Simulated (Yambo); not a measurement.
# AlAs (F-43m) in Yambo: further runs, part 4 of 4

Yambo 5.3.0.

### Step 7. The runs side by side

```tsv
task	cell	random integration of the Coulomb term	direction of the field or of q to 0	states corrected	frequency dependence of W	terminator of the band sum in the self-energy	gap on the mesh (eV)
G0W0 quasiparticle levels	cell squeezed	yes	x + y + z	Γ and the k points of the band edges	plasmon pole	Bruneval-Gonze	-
optical spectrum	cell squeezed	-	x	-	-	-	1.25
optical spectrum by the Bethe-Salpeter equation	cell squeezed	yes	x	-	-	-	-
G0W0 quasiparticle levels	as given	yes	x + y + z	Γ and the k points of the band edges	plasmon pole	Bruneval-Gonze	-
optical spectrum	as given	-	x	-	-	-	1.33
```

Alike in all rows: level PBEsol; potentials or basis PseudoDojo 0.4.1 SR PBEsol standard; no spin polarisation; k mesh 4 × 4 × 4; cutoff (eV) 1143; smearing fixed; the mesh is coarse, so values aren't converged.

Caveats: all runs use coarse meshes; spectra need much finer meshes, so this one isn't converged (some runs); the potentials hold a filled d shell without the s and p states of that shell, which can shift GW gaps by tenths of an eV, either way (some runs); this version prints the column dSc/dw multiplied by 27.2 (some runs); the terminator is approximate in this version, by hundredths of an eV (some runs); these spectra lack excitons (some runs); the scissor is the correction of the direct gap in an earlier G0W0 run on the same states (some runs); exciton energies and binding change strongly with the k mesh and aren't converged on this one (some runs).

Total energies depend on the potentials used, so only differences within one code and one set of settings carry meaning.

The Yambo run behind this (2 atoms in its input) needed 4.3 s of wall time on one thread of Intel Xeon Platinum 8375C (Ice Lake). The host was shared, so the time is rough. The ground-state run before it isn't counted.
